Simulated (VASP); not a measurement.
# C in VASP: further runs

One slab, C, is run at these levels: LDA, PBE; tasks: relaxation of cell and atoms, single point.

Program: VASP 6.6.1. These are calculated values, not measurements. Logs are shortened: lines on timing, memory, paths and dates and some standing lists are left out, and cuts for length are marked.

### 1 Starting point

The cell holds a slab with vacuum, 2 atoms: a = 2.456 Å, b = 2.456 Å, c = 8.524 Å, α = 90.00°, β = 90.00°, γ = 120.00°.

The slab is cut from a database's or a generator's crystal, which needn't be the stable form of the element.

### 2 Relaxation of cell and atoms, LDA

The input, INCAR:

```
PREC = Accurate
ENCUT = 600
EDIFF = 1E-7
ISMEAR = -1
SIGMA = 0.05
LREAL = False
LASPH = True
NELM = 80
ALGO = Normal
ISIF = 3
LWAVE = False
LCHARG = False
GGA = CA
IBRION = 2
NSW = 40
EDIFFG = -0.01
```

The input, KPOINTS:

```
Automatic mesh
0
Gamma
  10 10 4
```

The input, POSCAR:

```
C
1.0
    2.4561701622      0.0000000000      0.0000000000
   -1.2280850811      2.1271057565      0.0000000000
    0.0000000000      0.0000000000      8.5238033600
C
2
Direct
    0.6666666667      0.3333333333      0.0000000000
    0.3333333333      0.6666666667      0.0000000000
```

Potentials or basis: VASP PAW LDA potentials, release 64 (C).

Run with:

```
$ cat potpaw_LDA.64/C/POTCAR > POTCAR
$ mpirun -np 1 vasp_std > vasp.out
```

OUTCAR:

```text
PREC = Accurate
   ENCUT = 600
   EDIFF = 1E-7
   ISMEAR = -1
   LREAL = False
   LASPH = True
   NELM = 80
   ISIF = 3
   GGA = CA
   IBRION = 2
   NSW = 40
   EDIFFG = -0.01

 ion  position               nearest neighbor table
   1  0.667  0.333  0.000-   2 1.42   2 1.42   2 1.42
   2  0.333  0.667  0.000-   1 1.42   1 1.42   1 1.42

  LATTYP: Found a hexagonal cell.
 ALAT       =     2.4561701622
 C/A-ratio  =     3.4703635323

  Lattice vectors:

 A1 = (   2.4561701622,   0.0000000000,   0.0000000000)
 A2 = (  -1.2280850811,   2.1271057565,   0.0000000000)
 A3 = (   0.0000000000,   0.0000000000,   8.5238033600)

Analysis of symmetry for initial positions (statically):
=====================================================================
 Subroutine PRICEL returns:
 Original cell was already a primitive cell.

 Routine SETGRP: Setting up the symmetry group for a
 hexagonal supercell.

 Subroutine GETGRP returns: Found 24 space group operations
 (whereof 24 operations were pure point group operations)
 out of a pool of 24 trial point group operations.

The static configuration has the point symmetry D_6h.

Analysis of symmetry for dynamics (positions and initial velocities):
=====================================================================
 Subroutine PRICEL returns:
 Original cell was already a primitive cell.

 Routine SETGRP: Setting up the symmetry group for a
 hexagonal supercell.

 Subroutine GETGRP returns: Found 24 space group operations
 (whereof 24 operations were pure point group operations)
 out of a pool of 24 trial point group operations.

The dynamic configuration has the point symmetry D_6h.

 Subroutine INISYM returns: Found 24 space group operations
 (whereof 24 operations are pure point group operations),
 and found     1 'primitive' translations

----------------------------------------------------------------------------------------

                                     Primitive cell

  volume of cell :      44.5329

  direct lattice vectors                    reciprocal lattice vectors
     2.456170162  0.000000000  0.000000000     0.407137916  0.235061185  0.000000000
    -1.228085081  2.127105756  0.000000000     0.000000000  0.470122370  0.000000000
     0.000000000  0.000000000  8.523803360     0.000000000  0.000000000  0.117318521

  length of vectors
     2.456170162  2.456170162  8.523803360     0.470122370  0.470122370  0.117318521

  position of ions in fractional coordinates (direct lattice)
     0.666666667  0.333333333  0.000000000
     0.333333333  0.666666667  0.000000000

  ion indices of the primitive-cell ions
   primitive index   ion index
                 1           1
                 2           2

----------------------------------------------------------------------------------------

 KPOINTS: Automatic mesh

Automatic generation of k-mesh.
 Grid dimensions read from file:
 generate k-points for:   10   10    4

 Generating k-lattice:

  Cartesian coordinates                     Fractional coordinates (reciprocal lattice)
     0.040713792  0.023506119  0.000000000     0.100000000  0.000000000  0.000000000
     0.000000000  0.047012237  0.000000000     0.000000000  0.100000000  0.000000000
     0.000000000  0.000000000  0.029329630     0.000000000  0.000000000  0.250000000

  Length of vectors
     0.047012237  0.047012237  0.029329630

  Shift w.r.t. Gamma in fractional coordinates (k-lattice)
     0.000000000  0.000000000  0.000000000

 Subroutine IBZKPT returns following result:
 ===========================================

 Found     42 irreducible k-points:

 Following reciprocal coordinates:
            Coordinates               Weight
  0.000000  0.000000  0.000000      1.000000
  0.100000 -0.000000  0.000000      6.000000
  0.200000 -0.000000  0.000000      6.000000
  0.300000 -0.000000  0.000000      6.000000
  0.400000 -0.000000  0.000000      6.000000
  0.500000 -0.000000  0.000000      3.000000
[... 16 lines left out ...]
  0.300000  0.100000  0.250000     24.000000
  0.400000  0.100000  0.250000     24.000000
 [... further k-points ...]
   k-points           NKPTS =     42   k-points in BZ     NKDIM =     42   number of bands    NBANDS=      8
   number of dos      NEDOS =    301   number of ions     NIONS =      2
   total plane-waves  NPLWV =  28000
   dimension x,y,z NGX =    20 NGY =   20 NGZ =   70
   dimension x,y,z NGXF=    40 NGYF=   40 NGZF=  140
   ions per type =               2
   NGX,Y,Z   is equivalent  to a cutoff of  13.54, 13.54, 13.65 a.u.
   NGXF,Y,Z  is equivalent  to a cutoff of  27.07, 27.07, 27.31 a.u.
 SYSTEM =  unknown system
   PREC   = accura    normal or accurate (medium, high low for compatibility)
   ISTART =      0    job   : 0-new  1-cont  2-samecut
   ICHARG =      2    charge: 1-file 2-atom 10-const
   ISPIN  =      1    spin polarized calculation?
   LNONCOLLINEAR =      F non collinear calculations
   LSORBIT =      F    spin-orbit coupling
   LASPH  =      T    aspherical Exc in radial PAW
   ENCUT  =  600.0 eV  44.10 Ry    6.64 a.u.   4.91  4.91 17.02*2*pi/ulx,y,z
   NELM   =     80;   NELMIN=  2; NELMDL= -5     # of ELM steps
   EDIFF  = 0.1E-06   stopping-criterion for ELM
   LREAL  =      F    real-space projection
   EDIFFG = -.1E-01   stopping-criterion for IOM
   NSW    =     40    number of steps for IOM
   IBRION =      2    ionic relax: 0-MD 1-quasi-New 2-CG
   NFREE  =      1    steps in history (QN), initial steepest desc. (CG)
   ISIF   =      3    stress and relaxation
   ISYM   =      2    0-nonsym 1-usesym 2-fastsym
   POTIM  = 0.5000    time-step for ionic-motion
   TEBEG  =    0.0;   TEEND  =   0.0 temperature during run
   PSTRESS=    0.0 pullay stress
   NELECT =       8.0000    total number of electrons
   NUPDOWN=      -1.0000    fix difference up-down
   EMIN   =  10.00;   EMAX   =-10.00  energy-range for DOS
   EFERMI =   0.00;   METHOD = LEGACY
   ISMEAR =    -1;   SIGMA  =   0.05  broadening in eV -4-tet -1-fermi 0-gaus
   EFERMI_NEDOS =   21; number of points for ismear=-14 and -15
   IALGO  =     38    algorithm
   IMIX   =      4    mixing-type and parameters
     AMIX     =   0.40;   BMIX     =  1.00
     AMIX_MAG =   1.60;   BMIX_MAG =  1.00
  volume/ion in A,a.u.               =      22.27       150.26
  Fermi-wavevector in a.u.,A,eV,Ry     =   0.923729  1.745594 11.609511  0.853275
  Thomas-Fermi vector in A             =   2.049397
   LORBIT       =      0    0 simple, 1 ext, 2 COOP (PROOUT), +10 PAW based schemes
   GGA     = CA    functional components
   LHFCALC =     F    Hartree Fock is set to
   AEXX    =    0.0000 exact exchange contribution
   IVDW    =     0    specifies the selected vdW correction
   LEPSILON=     F    determine dielectric tensor
   LRPA    =     F    only Hartree local field effects (RPA)
 conjugate gradient relaxation of ions
 non-spin polarized calculation
  energy-cutoff  :      600.00
  volume of cell :       44.53
 maximum number of plane-waves:      1517
 NGX is ok and might be reduce to    20
   NGX =  9   NGY =  9   NGZ = 35

--------------------------------------- Ionic step        1  -------------------------------------------

 number of electron       7.9999999 magnetization

 Free energy of the ion-electron system (eV)
  ---------------------------------------------------
  ext. energy  EPLUGINS =         0.00000000
  ---------------------------------------------------
  free energy    TOTEN  =       -20.18530083 eV

  energy without entropy =      -20.18530083  energy(sigma->0) =      -20.18530083

------------------------ aborting loop because EDIFF is reached ----------------------------------------

  FORCE on cell =-STRESS in cart. coord.  units (eV):
  Direction    XX          YY          ZZ          XY          YZ          ZX
  --------------------------------------------------------------------------------------
  -------------------------------------------------------------------------------------
  Total       -0.5853662     -0.5853662     -0.0431162      0.0000000      0.0000000      0.0000000
  in kB      -21.0599458    -21.0599458     -1.5512094      0.0000000      0.0000000      0.0000000
  external PRESSURE =     -14.5570337 kB  Pullay stress =       0.0000000 kB
[... 89 lines left out ...]
  FREE ENERGIE OF THE ION-ELECTRON SYSTEM (eV)
  ---------------------------------------------------
  free  energy   TOTEN  =       -20.1877997203 eV

  energy  without entropy=      -20.1877997200  energy(sigma->0) =      -20.18779972

 E-fermi :  -0.0855     XC(G=0):  -6.1352

 val. band max:       -1.1063337264   @ k =   0.3000   0.3000   0.0000
 cond. band min:       0.9708602476   @ k =   0.3000   0.3000   0.5000
 fundamental gap:      2.0771939740
 Fermi energy:        -0.0854626550

 k-point     1 :       0.0000    0.0000    0.0000
  band No.  band energies     occupation
      1     -19.5635      2.00000
      2      -7.8722      2.00000
      3      -3.0869      2.00000
      4      -3.0869      2.00000
      5       2.8134      0.00000
      6       6.6174      0.00000
      7       8.3707      0.00000
      8       9.0978      0.00000
[... 243 lines left out ...]
 k-point    24 :       0.4000    0.1000    0.2500
  band No.  band energies     occupation
      1     -14.7490      2.00000
      2     -12.4122      2.00000
      3      -7.2137      2.00000
      4      -2.6191      2.00000
      5       1.9917      0.00000
      6       8.6712      0.00000
      7       9.8730      0.00000
      8      11.6804      0.00000

 [... further k-points ...]

 E-fermi :   3.3538     XC(G=0):  -9.7138

 val. band max:        2.5556387106   @ k =   0.3000   0.3000   0.0000
 cond. band min:       4.1542811174   @ k =   0.3000   0.3000   0.5000
 fundamental gap:      1.5986424067
 Fermi energy:         3.3538077105

 k-point     1 :       0.0000    0.0000    0.0000
  band No.  band energies     occupation
      1     -16.2119      2.00000
      2      -4.0691      2.00000
      3       0.3199      2.00000
      4       0.3199      2.00000
      5       6.1443      0.00000
      6      11.7861      0.00000
      7      11.7861      0.00000
      8      22.3755      0.00000
[... 243 lines left out ...]
 k-point    24 :       0.4000    0.1000    0.2500
  band No.  band energies     occupation
      1     -11.3511      2.00000
      2      -9.0144      2.00000
      3      -3.8124      2.00000
      4       0.7718      2.00000
      5       5.3812      0.00000
      6      12.1057      0.00000
      7      13.7510      0.00000
      8      16.1939      0.00000

 [... further k-points ...]

 E-fermi :   3.5781     XC(G=0):  -9.8981

 val. band max:        2.8317633866   @ k =   0.3000   0.3000   0.0000
 cond. band min:       4.3259434277   @ k =   0.3000   0.3000   0.5000
 fundamental gap:      1.4941800411
 Fermi energy:         3.5781058696

 k-point     1 :       0.0000    0.0000    0.0000
  band No.  band energies     occupation
      1     -16.0023      2.00000
      2      -3.7697      2.00000
      3       0.5410      2.00000
      4       0.5410      2.00000
      5       6.4673      0.00000
      6      12.0052      0.00000
      7      12.0052      0.00000
      8      23.6762      0.00000
[... 243 lines left out ...]
 k-point    24 :       0.4000    0.1000    0.2500
  band No.  band energies     occupation
      1     -11.1298      2.00000
      2      -8.7929      2.00000
      3      -3.5905      2.00000
      4       0.9893      2.00000
      5       5.5972      0.00000
      6      12.3277      0.00000
      7      14.1102      0.00000
      8      16.5076      0.00000

 [... further k-points ...]

[... ionic steps 4 to 21 ...]

--------------------------------------- Ionic step       22  -------------------------------------------

 number of electron       7.9999999 magnetization

------------------------ aborting loop because EDIFF is reached ----------------------------------------
[... 67 lines left out ...]
--------------------------------------- Ionic step       24  -------------------------------------------

 number of electron       7.9999999 magnetization

 Free energy of the ion-electron system (eV)
  ---------------------------------------------------
  ext. energy  EPLUGINS =         0.00000000
  ---------------------------------------------------
  free energy    TOTEN  =       -20.23078643 eV

  energy without entropy =      -20.23078623  energy(sigma->0) =      -20.23078633

 E-fermi :   4.0303     XC(G=0): -10.2600

 val. band max:        3.4208126554   @ k =   0.3000   0.3000   0.0000
 cond. band min:       4.6408850653   @ k =   0.3000   0.3000   0.5000
 fundamental gap:      1.2200724098
 Fermi energy:         4.0302616447

 k-point     1 :       0.0000    0.0000    0.0000
  band No.  band energies     occupation
      1     -15.5609      2.00000
      2      -3.1052      2.00000
      3       0.9848      2.00000
      4       0.9848      2.00000
      5       7.1934      0.00000
      6      12.4196      0.00000
      7      12.4196      0.00000
      8      15.7499      0.00000
[... 243 lines left out ...]
 k-point    24 :       0.4000    0.1000    0.2500
  band No.  band energies     occupation
      1     -10.6669      2.00000
      2      -8.3297      2.00000
      3      -3.1318      2.00000
      4       1.4320      2.00000
      5       6.0248      0.00000
      6      12.7360      0.00000
      7      14.8765      0.00000
      8      17.1833      0.00000

 [... further k-points ...]

------------------------ aborting loop because EDIFF is reached ----------------------------------------

  FORCE on cell =-STRESS in cart. coord.  units (eV):
  Direction    XX          YY          ZZ          XY          YZ          ZX
  --------------------------------------------------------------------------------------
  -------------------------------------------------------------------------------------
  Total        0.0089599      0.0089599     -0.0134590      0.0000000     -0.0000000      0.0000000
  in kB        0.7615033      0.7615033     -1.1438759      0.0000000     -0.0000000      0.0000000
  external PRESSURE =       0.1263769 kB  Pullay stress =       0.0000000 kB
[... 17 lines left out ...]
  FREE ENERGIE OF THE ION-ELECTRON SYSTEM (eV)
  ---------------------------------------------------
  free  energy   TOTEN  =       -20.2307864300 eV

  energy  without entropy=      -20.2307862278  energy(sigma->0) =      -20.23078633

 reached required accuracy - stopping structural energy minimisation
```

Run time: 4 min. Hardware: 1 thread of Intel Xeon Platinum 8259CL at 2.50GHz (Skylake/Cascade Lake), shared host; peak memory 0.15 GiB.

Results:

- Free energy: -20.2308 eV
- Relaxed volume: 9.43 Å³/atom
- Relaxed cell: a = 2.445 Å, b = 2.445 Å, c = 3.640 Å, α = 90.00°, β = 90.00°, γ = 120.00°
- Space group after relaxing (to 0.05 Å): P6/mmm (No. 191)
- Energy gained by relaxing: 22.7 meV/atom
- Ionic steps: 24
- Band gap on the k mesh: 1.22 eV, indirect (least direct gap 2.03 eV)

The path:
```csv
step,energy change (eV),largest force (eV/Å),pressure (GPa),volume (Å³)
1,0.0000,0.0000,-1.46,44.53
2,0.0116,0.0000,3.47,43.24
3,-0.0025,0.0000,-0.07,44.15
4,-0.0025,0.0000,-0.04,44.14
5,-0.0025,0.0000,-0.04,44.10
6,-0.0027,0.0000,-0.04,43.98
7,-0.0029,0.0000,-0.04,43.73
8,-0.0034,0.0000,-0.03,43.24
9,-0.0045,0.0000,-0.03,42.25
10,-0.0068,0.0000,0.00,40.28
11,-0.0106,0.0000,0.09,36.34
12,-0.0159,0.0000,0.36,28.47
13,0.4911,0.0000,18.96,12.77
14,-0.0162,0.0000,0.36,28.16
15,-0.0388,0.0000,0.65,20.46
16,-0.0147,0.0000,2.72,16.61
17,-0.0418,0.0000,0.72,19.89
18,-0.0445,0.0000,1.19,18.25
19,-0.0451,0.0000,0.90,18.96
20,-0.0229,0.0000,-9.61,19.45
21,-0.0453,0.0000,-0.12,19.01
22,-0.0453,0.0000,-0.10,19.01
23,-0.0454,0.0000,-0.08,18.97
24,-0.0455,0.0000,0.01,18.85
```

Final structure:
```yaml
crystal:
  lattice:
    - [2.44545, 0.00000, 0.00000]
    - [-1.22272, 2.11782, 0.00000]
    - [0.00000, 0.00000, 3.63996]
  atoms:
    - { symbol: C, position: [0.66667, 0.33333, 0.00000] }
    - { symbol: C, position: [0.33333, 0.66667, 0.00000] }
```

Caveat: the volume moved by over 15 % at a fixed basis, so the end points are rough.

### 3 Single point, PBE

This run uses another cell than the first one, of 47.02 Å³/atom, 2.112 times its volume.

The input, INCAR:

```
SYSTEM = C
ALGO     = Normal         ! electronic algorithm
DIPOL    = 0.5 0.5 0.500
EDIFF    = 1E-7           ! SCF threshold, eV
ENCUT    = 650            ! plane-wave cutoff, eV
GGA      = PE             ! functional
IDIPOL   = 3            
ISIF     = 2              ! what is computed and relaxed
ISMEAR   = 1              ! smearing method
LASPH    = .TRUE.         ! aspherical terms in the spheres
LCHARG   = .FALSE.        ! write CHGCAR
LDIPOL   = .TRUE.       
LREAL    = .FALSE.        ! projectors in reciprocal space
LVACPOTAV= .TRUE.       
LVHAR    = .TRUE.       
LWAVE    = .FALSE.        ! write WAVECAR
NBANDS   = 14             ! bands
NELM     = 120            ! most SCF steps
PREC     = Accurate       ! precision mode
SIGMA    = 0.1            ! smearing width, eV
```

The input, KPOINTS:

```
k-points
0
G
  19 19 1
  0 0 0
```

The input, POSCAR:

```
C
1.0
    2.4561701600      0.0000000000      0.0000000000
   -1.2280850800      2.1271057600      0.0000000000
    0.0000000000      0.0000000000     18.0000000000
C
2
Direct
    0.6666666667      0.3333333333      0.5000000000
    0.3333333333      0.6666666667      0.5000000000
```

Potentials or basis: VASP PAW PBE potentials, release 64 (C).

Run with:

```
$ cat potpaw_PBE.64/C/POTCAR > POTCAR
$ mpirun -np 1 vasp_std > vasp.out
```

Run time: 2.2 min. Hardware: 1 thread of AMD EPYC, shared host; peak memory 0.2 GiB.

The run converged, but some of its settings lie outside the range that counts as converged, so its numbers aren't taken as properties of the slab.

Results:

* Free energy: -18.4591 eV
* Band gap on the k mesh: 1.04 eV, direct
* Ionisation potential of the upper face: 4.74 eV

(Part 1 of 2 ends here.)
